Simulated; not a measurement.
KCdF3: do the settings matter for the field gradients?

Cell: an entry of the Crystallography Open Database (COD).

Space group Pnma (No. 62); a = 6.1030, b = 8.6600, c = 6.1030 Å.

| site | Wyckoff | site symmetry | x | y | z |
| --- | --- | --- | --- | --- | --- |
| K | 4c | .m. | 0.0276 | 0.2500 | 0.9909 |
| Cd | 4b | -1 | 0.0000 | 0.0000 | 0.5000 |
| F9 | 4c | .m. | 0.4824 | 0.2500 | 0.0663 |
| F13 | 8d | 1 | 0.2885 | 0.0268 | 0.7111 |

One atom of each set is listed.

Reference run. All values are calculated (DFT, PBE, plane waves and PAW, scalar-relativistic, 420 eV cutoff, Γ-centred 4×3×4 k-points, Fermi–Dirac smearing 0.02 eV), not measured.

**Question.** The input is changed as follows: `crystal.symmetry`: not typed → {detect: false}; `hamiltonian.xc`: pbe → pbesol. What happens to V_zz (10²¹ V/m²) and η?

**Answer.** 

| site | V_zz reference | η reference | V_zz changed | η changed |
| --- | --- | --- | --- | --- |
| K | 1.07 | 0.64 | 1.00 | 0.64 |
| Cd | -1.15 | 0.84 | -1.13 | 0.84 |
| F9 | 7.97 | 0.08 | 8.25 | 0.08 |
| F13 | 8.25 | 0.01 | 8.52 | 0.01 |

The largest change of V_zz is on F9, from 7.97 to 8.25. In per cent, |V_zz| changes by -7 on K, -2 on Cd, +3 to +4 on F (all sites that start above 0.5). SCF iterations: 6 and 8.

On the reference run: At this cell the principal stresses reach 5 GPa in size with PBE, which can matter for small gradients. The values hang on the deposited positions: relaxing the atoms moves V_zz on Cd from -1.15 to -0.72. Without spin–orbit coupling (the program notes it for Cd) the gradients can shift by some per cent, and by up to a factor of two, as the program warns.

Run times: 3 timed runs behind this (inputs of 20 atoms) took 67 s to 3.5 min of wall time each, on one thread of Arm Neoverse V1. Launch command: `dft run input.yaml --threads 1 --pin off --max-ram 3072MiB --backend cpu --events-out ev --progress --plain --runs-dir out`. The hosts were shared, and the program was a development build.
